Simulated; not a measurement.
# Fe (P-1): a series of runs, part 2 of 2

Earlier steps stand in the parts before.

## Step 4: Relaxation of cell and atoms, PBEsol+D3(BJ)-ATM, collinear spin, ferromagnetic start

input.yaml

```yaml
crystal:
  lattice:
    - [2.4153734936, 0.0, 0.0]
    - [1.2012560615, 2.3586740141, 0.0]
    - [0.0072576999, -0.0001609533, 4.2730867543]
  atoms:
    - { symbol: Fe, position: [0.13699537, 0.22948466, 0.2499991], spin: 3.0 }
    - { symbol: Fe, position: [0.86300463, 0.77051534, 0.7500009], spin: 3.0 }
hamiltonian:
  xc: pbesol
  pseudopotentials: { kind: paw }
  dispersion: d3bjatm
magnetization:
  spin_polarized: true
kpoints:
  mp_grid: { grid: [12, 11, 6] }
scf:
  occupations: { method: fermi_dirac, width: 0.05 }
output:
  forces: true
  stress: true
  eigenvalues: true
relax:
  f_tol: 0.01
  max_steps: 40
  cell: { stress_tol: 0.05 }
```

On the command line:

```console
$ dft run input.yaml --threads 2 --pin off --max-ram 5632MiB --backend cpu --events-out ev --progress --plain --runs-dir out
```

Wall time 5.9 min (2 threads of Intel Xeon at 2.50GHz (Skylake/Cascade Lake), shared host); peak memory 0.65 GiB.

The run converged. Its results:

```yaml
Free_energy: -8898.3292 eV
Relaxed_volume: 10.63 Å³/atom
Relaxed_cell: a = 2.399 Å, b = 2.403 Å, c = 3.910 Å, α = 90.00°, β = 90.00°, γ = 70.60°
Space_group_after_relaxing_to_0.05_Å: Im-3m (No. 229)
Energy_gained_by_relaxing: 267.3 meV/atom
Ionic_steps: 11
Pressure_after_relaxing: 0.0 GPa
Band_gap_on_the_k_mesh: none (metal or under the smearing width)
Net_moment: 4.14 μB per cell
Absolute_moment: 4.30 μB per cell
Site_moments: Fe +2.09 μB
```

The path:
```tsv
step	energy change (eV)	largest force (eV/Å)	volume (Å³)
1	0.0000	0.0771	24.34
2	-0.1074	0.0704	22.85
3	-0.1386	0.2379	21.70
4	-0.2868	0.6559	20.61
5	-0.4451	0.4946	20.74
6	-0.5321	0.0961	21.24
7	-0.5350	0.0026	21.26
8	-0.5350	0.0002	21.26
9	-0.5345	0.0002	21.26
10	-0.5345	0.0000	21.27
11	-0.5345	0.0000	21.27
```

Final structure:
```
Fe
1.0
     2.39062   -0.20487   -0.00212
     0.98889    2.19047   -0.00075
     0.00345   -0.00022    3.91044
Fe
2
Direct
  0.25000 0.25000 0.25000
  0.75000 0.75000 0.75000
```

Levels at points of the mesh, in eV from the Fermi level:
Spin up:
| k point | band 16 | band 17 | band 18 | band 19 | band 20 | band 21 |
| --- | --- | --- | --- | --- | --- | --- |
| (0.00, 0.00, 0.00) | -1.06 | -0.99 | -0.84 | 0.35 | 0.56 | 7.92 |
| (0.00, 0.00, -0.50) | -1.26 | -1.11 | -1.11 | -0.99 | -0.99 | 16.39 |
| (-0.50, 0.00, 0.00) | -1.14 | -0.64 | -0.64 | 2.53 | 2.53 | 11.51 |
| (-0.50, 0.00, -0.50) | -0.85 | 0.32 | 0.32 | 0.56 | 0.56 | 7.88 |
Spin down:
| k point | band 10 | band 11 | band 12 | band 13 | band 14 | band 15 | band 16 | band 17 | band 18 | band 19 |
| --- | --- | --- | --- | --- | --- | --- | --- | --- | --- | --- |
| (0.00, 0.00, 0.00) | -4.17 | -2.09 | -0.71 | -0.68 | -0.65 | 0.57 | 1.38 | 1.48 | 1.51 | 1.78 |
| (0.00, 0.00, -0.50) | -6.31 | -1.41 | -1.41 | -1.00 | -1.00 | 0.79 | 0.79 | 1.14 | 1.14 | 1.58 |
| (-0.50, 0.00, 0.00) | -3.35 | -2.08 | -2.08 | -1.56 | -1.56 | 1.17 | 1.17 | 1.80 | 1.80 | 4.13 |
| (-0.50, 0.00, -0.50) | -4.17 | -2.07 | -2.07 | 0.54 | 0.54 | 1.36 | 1.36 | 1.78 | 1.78 | 2.65 |

Caveat: the plane-wave basis is chosen anew once the cell has moved, so the energies of steps on either side of that aren't comparable; pairwise dispersion overbinds metals, which lowers pressure and volume; the PAW data sets come from PBE, with cores solved anew for the run's functional, which leaves a small shift of forces and pressure.

## Step 5: Relaxation of cell and atoms, PBEsol+D4, collinear spin, ferromagnetic start

input.yaml, as its differences from that of step 4:

```diff
@@ -11,3 +11,3 @@
   pseudopotentials: { kind: paw }
-  dispersion: d3bjatm
+  dispersion: d4
 magnetization:
```

On the command line:

```console
$ dft run input.yaml --threads 2 --pin off --max-ram 5632MiB --backend cpu --events-out ev --progress --plain --runs-dir out
```

Wall time 5.7 min (2 threads of Intel Xeon at 2.50GHz (Skylake/Cascade Lake), shared host); peak memory 0.65 GiB.

The run converged. Its results:

```yaml
Free_energy: -8898.1285 eV
Relaxed_volume: 10.69 Å³/atom
Relaxed_cell: a = 2.404 Å, b = 2.408 Å, c = 3.917 Å, α = 90.00°, β = 90.00°, γ = 70.61°
Space_group_after_relaxing_to_0.05_Å: Im-3m (No. 229)
Energy_gained_by_relaxing: 256.7 meV/atom
Ionic_steps: 11
Pressure_after_relaxing: 0.0 GPa
Band_gap_on_the_k_mesh: none (metal or under the smearing width)
Net_moment: 4.16 μB per cell
Absolute_moment: 4.33 μB per cell
Site_moments: Fe +2.10 μB
```

The path:
| step | energy change (eV) | largest force (eV/Å) | volume (Å³) |
| --- | --- | --- | --- |
| 1 | 0.0000 | 0.0773 | 24.34 |
| 2 | -0.0938 | 0.0691 | 22.94 |
| 3 | -0.1216 | 0.2337 | 21.87 |
| 4 | -0.2667 | 0.6507 | 20.78 |
| 5 | -0.4238 | 0.4389 | 20.69 |
| 6 | -0.5104 | 0.1433 | 21.30 |
| 7 | -0.5136 | 0.0106 | 21.38 |
| 8 | -0.5136 | 0.0006 | 21.37 |
| 9 | -0.5133 | 0.0006 | 21.37 |
| 10 | -0.5133 | 0.0001 | 21.39 |
| 11 | -0.5133 | 0.0001 | 21.39 |

Final structure:
```cif
data_structure
_symmetry_space_group_name_H-M 'P 1'
_symmetry_Int_Tables_number 1
_cell_length_a 2.4036
_cell_length_b 2.4083
_cell_length_c 3.9170
_cell_angle_alpha 90.000
_cell_angle_beta 90.000
_cell_angle_gamma 70.611
_cell_volume 21.39
loop_
_atom_site_label
_atom_site_type_symbol
_atom_site_fract_x
_atom_site_fract_y
_atom_site_fract_z
_atom_site_occupancy
Fe1 Fe 0.25000 0.25000 0.25000 1
Fe2 Fe 0.75000 0.75000 0.75000 1
```

Levels at points of the mesh, in eV from the Fermi level:
Spin up:
```csv
k point,band 15,band 16,band 17,band 18,band 19,band 20,band 21,band 22
"(0.00, 0.00, 0.00)",-1.08,-1.06,-0.99,-0.85,0.35,0.55,7.87,18.32
"(0.00, 0.00, -0.50)",-1.25,-1.25,-1.11,-1.11,-0.99,-0.99,16.34,16.34
"(-0.50, 0.00, 0.00)",-1.14,-1.14,-0.64,-0.64,2.51,2.51,11.47,11.47
"(-0.50, 0.00, -0.50)",-0.85,-0.85,0.32,0.32,0.55,0.55,7.83,7.83
```
Spin down:
```csv
k point,band 10,band 11,band 12,band 13,band 14,band 15,band 16,band 17,band 18,band 19
"(0.00, 0.00, 0.00)",-4.13,-2.06,-0.68,-0.65,-0.62,0.58,1.39,1.49,1.52,1.79
"(0.00, 0.00, -0.50)",-6.28,-1.38,-1.38,-0.98,-0.98,0.80,0.80,1.15,1.15,1.59
"(-0.50, 0.00, 0.00)",-3.32,-2.05,-2.05,-1.53,-1.53,1.18,1.18,1.81,1.81,4.12
"(-0.50, 0.00, -0.50)",-4.13,-2.04,-2.04,0.54,0.54,1.37,1.37,1.79,1.79,2.65
```

Caveat: the plane-wave basis is chosen anew once the cell has moved, so the energies of steps on either side of that aren't comparable; pairwise dispersion overbinds metals, which lowers pressure and volume; the PAW data sets come from PBE, with cores solved anew for the run's functional, which leaves a small shift of forces and pressure.

## Step 6: Summary

```tsv
level	gap on the mesh (eV)	pressure (GPa)	moment (μB)	relaxed volume (Å³/atom)
PBEsol	none	0.0	4.21	10.84
PBEsol+D3(BJ)	none	0.0	4.12	10.58
PBEsol+D3(BJ)-ATM	none	0.0	4.14	10.63
PBEsol+D4	none	0.0	4.16	10.69
```

Alike in all rows: task relaxation of cell and atoms; potentials or basis built-in PAW; spin collinear, ferromagnetic start; cell relaxed; k mesh 12 × 11 × 6; cutoff (eV) 420; smearing fermi-dirac 0.05 eV.

Caveats: the plane-wave basis is chosen anew once the cell has moved, so the energies of steps on either side of that aren't comparable; the PAW data sets come from PBE, with cores solved anew for the run's functional, which leaves a small shift of forces and pressure; pairwise dispersion overbinds metals, which lowers pressure and volume (some runs).

Absolute energies hang on the potentials; compare differences alone.
